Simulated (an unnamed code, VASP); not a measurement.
## One calculation of CdSe, two programs

```
CELL_PARAMETERS angstrom
0.00000 3.06679 3.06679
3.06679 0.00000 3.06679
3.06679 3.06679 0.00000
ATOMIC_POSITIONS crystal
Cd 0.00000 0.00000 0.00000
Se 0.75000 0.75000 0.75000
```

Measurements of this composition are mostly on another form, of space group No. 186.

Alike in both runs: functional r2SCAN; k mesh 8 × 8 × 8; occupations gaussian, width 0.02 eV; no spin polarisation.

The unnamed code relaxed the structure, and its values are those at the end. VASP's run is a single point on that final structure, the one shown.

|  | VASP | unnamed code |
| --- | --- | --- |
| version | VASP 6.6.1 | unnamed code |
| potentials or method | VASP PAW PBE potentials, release 64 (Cd, Se) | scalar-relativistic, plane waves, PAW |
| plane-wave cutoff (eV) | 520 | 500 |
| valence electrons in the cell | 18 | 36 |

|  | VASP | unnamed code | unnamed code less VASP |
| --- | --- | --- | --- |
| gap on the k mesh at the Fermi level (eV) | 1.03 | 1.04 | +0.010 |
| least direct gap on the mesh (eV) | 1.03 | 1.04 | +0.010 |
| pressure (GPa) | 0.2 | 0.0 | -0.24 |

The functional is the same, so the differences come from potentials, cutoffs and numerics. The two sets of potentials don't hold the same shells in valence.

Caveats: the PAW data sets were made with another functional, which shifts forces and pressure a little (VASP). r2SCAN opens gaps a little over a GGA but as a rule still falls short of measured ones.

Cost of the runs:

- unnamed code: 17 s of wall time on 2 threads of an Intel Xeon Platinum 8375C (Ice Lake), started by `dft run input.yaml --threads 2 --pin off --max-ram 5120MiB --backend cpu --events-out ev --progress --plain --runs-dir out`.

Each time is that of a single run on a host shared with other jobs, which can slow it. The unnamed code's time covers its whole relaxation, of 4 steps. The unnamed code was a development build. These times show the scale of the cost.
